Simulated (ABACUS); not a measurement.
# TaP (I4_1md) in ABACUS: equation of state

How stiff is TaP in PBE, and what volume does it want? The cell is scaled to several volumes.

Program: ABACUS 3.10.1. These are calculated values, not measurements. Logs are shortened: lines on timing, memory, paths and dates and some standing lists are left out, and cuts for length are marked.

## 1. Starting point

The structure is tetragonal, space group I4_1md (No. 109). The conventional cell has a = 3.325 Å, b = 3.325 Å, c = 11.401 Å, α = 90.00°, β = 90.00°, γ = 90.00°. Ta (site symmetry 2mm) is surrounded by 6 P at 2.53 to 2.54 Å. P (site symmetry 2mm) is surrounded by 6 Ta at 2.53 to 2.54 Å.

The cell is a database's computed one.

## 2. Equation of state, PBE, 14.81 Å³/atom (volume scaled by 0.94)

File INPUT:

```
INPUT_PARAMETERS
suffix              TaP
calculation         scf
basis_type          pw
pseudo_dir          ./
symmetry            1
dft_functional      pbe
ecutwfc             58
pseudo_rcut         10
nspin               1
nbands              22
ks_solver           dav
smearing_method     fd
smearing_sigma      0.00367493
scf_thr             1e-08
scf_nmax            100
mixing_type         broyden
mixing_beta         0.7
cal_force           1
cal_stress          1
kpar                4
```

File STRU:

```
ATOMIC_SPECIES
Ta 180.9479 Ta.upf
P 30.9738 P.upf

LATTICE_CONSTANT
1.8897261246

LATTICE_VECTORS
-1.6285615139 1.6285615139 5.5843231210
1.6285615139 -1.6285615139 5.5843231210
1.6285615139 1.6285615139 -5.5843231210

ATOMIC_POSITIONS
Direct

Ta
0.0
2
0.7495844200 0.7495844200 0.0000000000 1 1 1
0.4995844200 0.9995844200 0.5000000000 1 1 1

P
0.0
2
0.1664175700 0.1664175700 0.0000000000 1 1 1
0.9164175700 0.4164175700 0.5000000000 1 1 1
```

File KPT:

```
K_POINTS
0
Gamma
11 11 11 0 0 0
```

Potentials or basis: PseudoDojo NC SR 0.4.1 PBE standard, plane waves.

On the command line:

```
> OMP_NUM_THREADS=1 mpirun -np 4 abacus > log
```

running log:

```text
ABACUS v3.10.1

               Atomic-orbital Based Ab-initio Computation at UStc

 ------------------------------------------------------------------------------------

 READING GENERAL INFORMATION
                           global_out_dir = OUT.TaP/
                           global_in_card = INPUT
                               pseudo_dir = ./
                              orbital_dir =
                                    DSIZE = 4
                                    GSIZE = 1

 READING UNITCELL INFORMATION
                                    ntype = 2
                  lattice constant (Bohr) = 1.88973
              lattice constant (Angstrom) = 1

 READING ATOM TYPE 1
                               atom label = Ta
                      L=0, number of zeta = 1
                      L=1, number of zeta = 1
                      L=2, number of zeta = 1
             number of atom for this type = 2

 READING ATOM TYPE 2
                               atom label = P
                      L=0, number of zeta = 1
                      L=1, number of zeta = 1
                      L=2, number of zeta = 1
             number of atom for this type = 2

                        TOTAL ATOM NUMBER = 4
DIRECT COORDINATES
    atom                   x                   y                   z     mag                  vx                  vy                  vz
taud_Ta1            0.7495844200        0.7495844200        0.0000000000  0.0000        0.0000000000        0.0000000000        0.0000000000
taud_Ta2            0.4995844200        0.9995844200        0.5000000000  0.0000        0.0000000000        0.0000000000        0.0000000000
taud_P1            0.1664175700        0.1664175700        0.0000000000  0.0000        0.0000000000        0.0000000000        0.0000000000
taud_P2            0.9164175700        0.4164175700        0.5000000000  0.0000        0.0000000000        0.0000000000        0.0000000000

                          Volume (Bohr^3) = 399.793
                             Volume (A^3) = 59.2432

 Lattice vectors: (Cartesian coordinate: in unit of a_0)
             -1.62856            +1.62856            +5.58432
             +1.62856            -1.62856            +5.58432
             +1.62856            +1.62856            -5.58432
 Reciprocal vectors: (Cartesian coordinate: in unit of 2 pi/a_0)
                   +0           +0.307019          +0.0895364
            +0.307019                  +0          +0.0895364
            +0.307019           +0.307019                  +0
 The esolver type has been set to : ksdft_pw

                PAO radial cut off (Bohr) = 10

 Read in pseudopotential file is Ta.upf
                     pseudopotential type = NC
          exchange-correlation functional = PBE
                 nonlocal core correction = 1
                        valence electrons = 13
                                     lmax = 3
                           number of zeta = 4
                     number of projectors = 8
                           L of projector = 0
                           L of projector = 0
                           L of projector = 1
                           L of projector = 1
                           L of projector = 2
                           L of projector = 2
                           L of projector = 3
                           L of projector = 3
                PAO radial cut off (Bohr) = 10

 Read in pseudopotential file is P.upf
                     pseudopotential type = NC
          exchange-correlation functional = PBE
                 nonlocal core correction = 1
                        valence electrons = 5
                                     lmax = 2
                           number of zeta = 2
                     number of projectors = 6
                           L of projector = 0
                           L of projector = 0
                           L of projector = 1
                           L of projector = 1
                           L of projector = 2
                           L of projector = 2
     initial pseudo atomic orbital number = 28

 SETUP THE ELECTRONS NUMBER
            electron number of element Ta = 13
      total electron number of element Ta = 26
             electron number of element P = 5
       total electron number of element P = 10
            AUTOSET number of electrons:  = 36
                           occupied bands = 18
                                   NBANDS = 22
                                   NLOCAL = 36

%%%%%%%%%%%%%%%%%%%%%%%%%%%%%%%%%%%%%%%%%%%%%%%%%%%%%%%%%%%%%%%%%%%%%%%%%%%%%%%%%%%%%%%%%%%%%%%%%%%%%%%%%%
 Warning: the number of valence electrons in pseudopotential > 5 for Ta: [Xe] 4f14 5d3 6s2
 Pseudopotentials with additional electrons can yield (more) accurate outcomes, but may be less efficient.
 If you're confident that your chosen pseudopotential is appropriate, you can safely ignore this warning.
%%%%%%%%%%%%%%%%%%%%%%%%%%%%%%%%%%%%%%%%%%%%%%%%%%%%%%%%%%%%%%%%%%%%%%%%%%%%%%%%%%%%%%%%%%%%%%%%%%%%%%%%%%

 SETUP THE PLANE WAVE BASIS
 energy cutoff for charge/potential (unit:Ry) = 232
            fft grid for charge/potential = [ 60, 60, 60 ]
                        fft grid division = [ 1, 1, 1 ]
        big fft grid for charge/potential = [ 60, 60, 60 ]
                                     nbxx = 216000
                                     nrxx = 216000

 SETUP PLANE WAVES FOR CHARGE/POTENTIAL
                    number of plane waves = 23871
                         number of sticks = 1699

 PARALLEL PW FOR CHARGE/POTENTIAL
     PROC   COLUMNS(POT)             PW
        1           1699          23871
 --------------- sum -------------------
        1           1699          23871
                            number of |g| = 1572
                                  max |g| = 20.9845
                                  min |g| = 0

----------- Double Check Mixing Parameters Begin ------------
mixing_type: broyden
mixing_beta: 0.7
mixing_gg0: 1
[... 28 lines left out ...]
              PURE POINT GROUP OPERATIONS = 4
                   SPACE GROUP OPERATIONS = 8
                                       C2 = 1
                                       C3 = 0
                                       C4 = 0
                                       C6 = 0
                                       S1 = 2
                                       S3 = 0
                                       S4 = 0
                                       S6 = 0
                              POINT GROUP = C_2v
                                       C2 = 1
                                       C3 = 0
                                       C4 = 2
                                       C6 = 0
                                       S1 = 4
                                       S3 = 0
                                       S4 = 0
                                       S6 = 0
               POINT GROUP IN SPACE GROUP = C_4v

 SETUP K-POINTS
                                    nspin = 1
                   Input type of k points = Monkhorst-Pack(Gamma)
                                   nkstot = 1331
                       right hand lattice = 1
(for reciprocal lattice: )
                             BRAVAIS TYPE = 6
                     BRAVAIS LATTICE NAME = 06. Tetrogonal I (body-centered)
                                    ibrav = 6
                       right hand lattice = 1
(for k-lattice: )
                             BRAVAIS TYPE = 6
                     BRAVAIS LATTICE NAME = 06. Tetrogonal I (body-centered)
                                    ibrav = 6
                       right hand lattice = 1
                        ROTATION MATRICES = 16
                               nkstot_ibz = 126
K-POINTS REDUCTION ACCORDING TO SYMMETRY
     IBZ    DIRECT_X    DIRECT_Y    DIRECT_Z  WEIGHT  ibz2bz
       1  0.00000000  0.00000000  0.00000000  0.0008       0
       2 -0.09090909  0.00000000  0.09090909  0.0060       1
       3 -0.18181818  0.00000000  0.18181818  0.0060       2
       4 -0.27272727  0.00000000  0.27272727  0.0060       3
       5 -0.36363636  0.00000000  0.36363636  0.0060       4
       6 -0.45454545  0.00000000  0.45454545  0.0060       5
[... 22 lines left out ...]
      29 -0.27272727  0.36363636 -0.09090909  0.0120      40
      30 -0.27272727  0.27272727  0.00000000  0.0030      41
[... 96 further k points ...]

                               nkstot now = 126
[... K-POINTS DIRECT COORDINATES: 126 rows ...]

           k-point number in this process = 32
       minimum distributed K point number = 31
[... stars of the k points ...]

[... K-POINTS CARTESIAN COORDINATES: 32 rows ...]

[... K-POINTS DIRECT COORDINATES: 32 rows ...]

 SETUP PLANE WAVES FOR WAVE FUNCTIONS
     energy cutoff for wavefunc (unit:Ry) = 58
              fft grid for wave functions = [ 60, 60, 60 ]
                    number of plane waves = 4445
                         number of sticks = 553

 PARALLEL PW FOR WAVE FUNCTIONS
     PROC   COLUMNS(POT)             PW
        1            553           4445
 --------------- sum -------------------
        1            553           4445

 SETUP NONLOCAL PSEUDOPOTENTIALS IN PLANE WAVE BASIS
 Ta non-local projectors:
 projector 1 L=0
 projector 2 L=0
 projector 3 L=1
 projector 4 L=1
 projector 5 L=2
 projector 6 L=2
 projector 7 L=3
 projector 8 L=3
 P non-local projectors:
 projector 1 L=0
 projector 2 L=0
 projector 3 L=1
 projector 4 L=1
 projector 5 L=2
 projector 6 L=2
      TOTAL NUMBER OF NONLOCAL PROJECTORS = 100

 Init Non-Local PseudoPotential table :
 Init Non-Local-Pseudopotential done.

                                     npwx = 3019

 Make real space PAO into reciprocal space.
       max mesh points in Pseudopotential = 1001
     dq(describe PAO in reciprocal space) = 0.01
                                    max q = 918

 number of pseudo atomic orbitals for Ta is 4
WARNING: norm of atomic wavefunction # 3 of atomic type Ta is 0.999937, renormalized
WARNING: norm of atomic wavefunction # 4 of atomic type Ta is 0.999865, renormalized

 number of pseudo atomic orbitals for P is 2
WARNING: norm of atomic wavefunction # 2 of atomic type P is 0.999977, renormalized

 -------------------------------------------
 SELF-CONSISTENT
 -------------------------------------------
                                 init_chg = atomic

 PW ALGORITHM --------------- ION=   1  ELEC=   1--------------------------------
 Notice: Threshold on eigenvalues was too large.
 hsover_error=0.36 > DRHO=0.110884
 Origin diag ethr = 0.01
 New diag ethr = 0.000308012

 Density error is 0.11236069661
                          Error Threshold = 0.000308011798597
----------------------------------------------------------
     Energy           Rydberg                 eV
----------------------------------------------------------
 E_KohnSham     -288.3466710942      -3923.1577262136
 E_Harris       -290.7778291196      -3956.2353280966
 E_Fermi        1.2704238649         17.2850034381
----------------------------------------------------------
[... 51 lines left out ...]
 Density error is 9.61062259539e-09
                          Error Threshold = 2.62897626587e-09
----------------------------------------------------------
     Energy           Rydberg                 eV
----------------------------------------------------------
 E_KohnSham     -288.3796634791      -3923.6066106376
 E_KS(sigma->0) -288.3795234192      -3923.6047050256
 E_Harris       -288.3799279568      -3923.6102090422
 E_band         -12.7652095750       -173.6795863842
 E_one_elec     -35.6058412169       -484.4423226333
 E_Hartree      36.6676698958        498.8892429664
 E_xc           -68.0138806195       -925.3763195170
 E_Ewald        -221.4273314188      -3012.6734002296
 E_entropy(-TS) -0.0002801197        -0.0038112241
 E_descf        0.0000000000         0.0000000000
 E_exx          0.0000000000         0.0000000000
 E_Fermi        1.2525467152         17.0417723383
----------------------------------------------------------

 charge density convergence is achieved
 final etot is -3923.6066106 eV
 EFERMI = 17.041772338 eV

 STATE ENERGY(eV) AND OCCUPATIONS    NSPIN == 1
 1/32 kpoint (Cartesian) = 0.0000 0.0000 0.0000 (3009 pws)
       1       -50.7908     0.00150263
       2       -50.7691     0.00150263
       3       -17.5630     0.00150263
       4       -17.3394     0.00150263
       5       -17.3394     0.00150263
       6       -17.1854     0.00150263
[... 134 lines left out ...]
      21        19.8436    5.54605e-27
      22        20.1855    5.93891e-30

[... levels at 26 further k points ...]

------------------------------------------------------------------------------------------
 TOTAL-FORCE (eV/Angstrom)
------------------------------------------------------------------------------------------
                       Ta1         0.0000000000         0.0000000000        -0.0378537746
                       Ta2         0.0000000000         0.0000000000        -0.0378537746
                        P1         0.0000000000         0.0000000000         0.0378537746
                        P2         0.0000000000         0.0000000000         0.0378537746
------------------------------------------------------------------------------------------

----------------------------------------------------------------
 TOTAL-STRESS (KBAR)
----------------------------------------------------------------
       176.5524605959         0.0000000000         0.0000000000
         0.0000000000       176.5524605959        -0.0000000000
         0.0000000000         0.0000000000       147.0273126572
----------------------------------------------------------------
 TOTAL-PRESSURE: 166.710745 KBAR

 --------------------------------------------
 !FINAL_ETOT_IS -3923.6066106376165408 eV
 --------------------------------------------
```

It took 68 s on 4 MPI ranks of Intel Xeon 6975P-C (Granite Rapids), shared host; peak memory 0.6 GiB.

Results:

```yaml
Free_energy: -3923.6066 eV
Pressure: 16.7 GPa
Largest_force: 0.038 eV/Å
Band_gap_on_the_k_mesh: none (metal or under the smearing width)
```

Caveat: there are fewer bands than atomic start orbitals, so a level may be missed at k points of high symmetry.

## 3. Equation of state, PBE, 15.13 Å³/atom (volume scaled by 0.96)

INPUT is that of step 2.

Edit STRU of step 2 so:

```diff
@@ -8,5 +8,5 @@
 LATTICE_VECTORS
--1.6285615139 1.6285615139 5.5843231210
-1.6285615139 -1.6285615139 5.5843231210
-1.6285615139 1.6285615139 -5.5843231210
+-1.6400306348 1.6400306348 5.6236506359
+1.6400306348 -1.6400306348 5.6236506359
+1.6400306348 1.6400306348 -5.6236506359
```

KPT is that of step 2.

Potentials or basis: PseudoDojo NC SR 0.4.1 PBE standard, plane waves.

On the command line:

```
> OMP_NUM_THREADS=1 mpirun -np 4 abacus > log
```

It took 83 s on 4 MPI ranks of Intel Xeon 6975P-C (Granite Rapids), shared host; peak memory 0.6 GiB.

It converged, with:

| Item | Value |
| --- | --- |
| Free energy | -3923.7158 eV |
| Pressure | 11.2 GPa |
| Largest force | 0.029 eV/Å |
| Band gap on the k mesh | none (metal or under the smearing width) |

Caveat: there are fewer bands than atomic start orbitals, so a level may be missed at k points of high symmetry.

## 4. Equation of state, PBE, 15.44 Å³/atom (volume scaled by 0.98)

INPUT is that of step 3.

Edit STRU of step 3 so:

```diff
@@ -8,5 +8,5 @@
 LATTICE_VECTORS
--1.6400306348 1.6400306348 5.6236506359
-1.6400306348 -1.6400306348 5.6236506359
-1.6400306348 1.6400306348 -5.6236506359
+-1.6513415484 1.6513415484 5.6624356590
+1.6513415484 -1.6513415484 5.6624356590
+1.6513415484 1.6513415484 -5.6624356590
```

KPT is that of step 3.

On the command line:

```
> OMP_NUM_THREADS=1 mpirun -np 4 abacus > log
```

It took 84 s on 4 MPI ranks of Intel Xeon 6975P-C (Granite Rapids), shared host; peak memory 0.6 GiB.

Results (log left out):

```
Free energy            : -3923.7837 eV
Pressure               : 6.2 GPa
Largest force          : 0.020 eV/Å
Band gap on the k mesh : none (metal or under the smearing width)
```

Caveat: there are fewer bands than atomic start orbitals, so a level may be missed at k points of high symmetry.

## 5. Equation of state, PBE, 15.76 Å³/atom

INPUT is that of step 4.

Edit STRU of step 4 so:

```diff
@@ -8,5 +8,5 @@
 LATTICE_VECTORS
--1.6513415484 1.6513415484 5.6624356590
-1.6513415484 -1.6513415484 5.6624356590
-1.6513415484 1.6513415484 -5.6624356590
+-1.6624996000 1.6624996000 5.7006965200
+1.6624996000 -1.6624996000 5.7006965200
+1.6624996000 1.6624996000 -5.7006965200
```

KPT is that of step 4.

On the command line:

```
> OMP_NUM_THREADS=1 mpirun -np 4 abacus > log
```

It took 85 s on 4 MPI ranks of Intel Xeon 6975P-C (Granite Rapids), shared host; peak memory 0.6 GiB.

The run converged. Its results:

```
Free energy            : -3923.8145 eV
Pressure               : 1.7 GPa
Largest force          : 0.012 eV/Å
Band gap on the k mesh : none (metal or under the smearing width)
```

Caveat: there are fewer bands than atomic start orbitals, so a level may be missed at k points of high symmetry.

## 6. Equation of state, PBE, 16.07 Å³/atom (volume scaled by 1.02)

INPUT is that of step 5.

Edit STRU of step 5 so:

```diff
@@ -8,5 +8,5 @@
 LATTICE_VECTORS
--1.6624996000 1.6624996000 5.7006965200
-1.6624996000 -1.6624996000 5.7006965200
-1.6624996000 1.6624996000 -5.7006965200
+-1.6735098520 1.6735098520 5.7384505773
+1.6735098520 -1.6735098520 5.7384505773
+1.6735098520 1.6735098520 -5.7384505773
```

KPT is that of step 5.

Potentials or basis: PseudoDojo NC SR 0.4.1 PBE standard, plane waves.

On the command line:

```
> OMP_NUM_THREADS=1 mpirun -np 4 abacus > log
```

Run time: 84 s. Hardware: 4 MPI ranks of Intel Xeon 6975P-C (Granite Rapids), shared host; peak memory 0.6 GiB.

Results (log left out):

| Item | Value |
| --- | --- |
| Free energy | -3923.8117 eV |
| Pressure | -2.3 GPa |
| Largest force | 0.005 eV/Å |
| Band gap on the k mesh | none (metal or under the smearing width) |

Caveat: there are fewer bands than atomic start orbitals, so a level may be missed at k points of high symmetry.

## 7. Equation of state, PBE, 16.39 Å³/atom (volume scaled by 1.04)

INPUT is that of step 6.

Edit STRU of step 6 so:

```diff
@@ -8,5 +8,5 @@
 LATTICE_VECTORS
--1.6735098520 1.6735098520 5.7384505773
-1.6735098520 -1.6735098520 5.7384505773
-1.6735098520 1.6735098520 -5.7384505773
+-1.6843771036 1.6843771036 5.7757142876
+1.6843771036 -1.6843771036 5.7757142876
+1.6843771036 1.6843771036 -5.7757142876
```

KPT is that of step 6.

On the command line:

```
> OMP_NUM_THREADS=1 mpirun -np 4 abacus > log
```

Wall time 83 s (4 MPI ranks of Intel Xeon 6975P-C (Granite Rapids), shared host); peak memory 0.64 GiB.

It converged, with:

```yaml
Free_energy: -3923.7788 eV
Pressure: -6.0 GPa
Band_gap_on_the_k_mesh: none (metal or under the smearing width)
```

Caveat: there are fewer bands than atomic start orbitals, so a level may be missed at k points of high symmetry.

(Part 1 of 2 ends here.)
